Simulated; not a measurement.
**Relaxing tin (beta-Sn (white tin))**

The calculation used DFT, PBEsol, plane waves (420 eV) with PAW, scalar-relativistic. (PAW data from PBE, frozen cores regenerated.)

k-point mesh 11×11×8, Fermi-Dirac smearing 0.1 eV, no spin polarisation. Cell and atoms relax.

Starting structure:

```yaml
crystal:
  lattice:
    - [-2.91573, 2.91573, 1.59064]
    - [2.91573, -2.91573, 1.59064]
    - [2.91573, 2.91573, -1.59064]
  atoms:
    - { symbol: Sn, position: [0.0, 0.0, 0.0] }
    - { symbol: Sn, position: [0.75, 0.25, 0.5] }
hamiltonian:
  xc: pbesol
  pseudopotentials:
    kind: paw
    paw:
      Sn: "pseudopotentials/Sn.paw"
basis:
  ecutwfc: 420
  fft_grid_basis: typed
kpoints:
  mp_grid: { grid: [11, 11, 8], shift: [0, 0, 0] }
magnetization:
  spin_polarized: false
scf:
  occupations: { method: fermi_dirac, width: 0.1 }
relax:
  max_steps: 60
  f_tol: 0.01
  cell: {}
```

Question: The pressure at the start is -0.2 GPa. By how much does the volume change?

Answer: From 27.05 to 26.93 Å³ per atom, -0.4 %. The final cell has a = 5.853 Å, c = 3.144 Å (c/a = 0.537).

Question: How much energy does the relaxation gain?

Answer: 1.3 meV per atom.

Path of the relaxation (the plane waves are chosen anew near the end, which can shift the energy a little):

| step | E − E(final) (meV/atom) | V (Å³/atom) | P (GPa) | max force (eV/Å) |
| --- | --- | --- | --- | --- |
| 0 | 1.29 | 27.046 | -0.24 | 0.000 |
| 1 | -0.02 | 26.878 | 0.07 | 0.000 |
| 2 | -0.02 | 26.931 | -0.04 | 0.000 |
| 3 | 0.00 | 26.931 | -0.04 | 0.000 |

The k-point mesh keeps fewer symmetry operations than the starting structure has, so the cell can leave it.

Time and hardware: the PBEsol relaxation behind this (2 atoms in its input) took 21 s (wall time) on 4 threads (processor not recorded). The program was a development build.
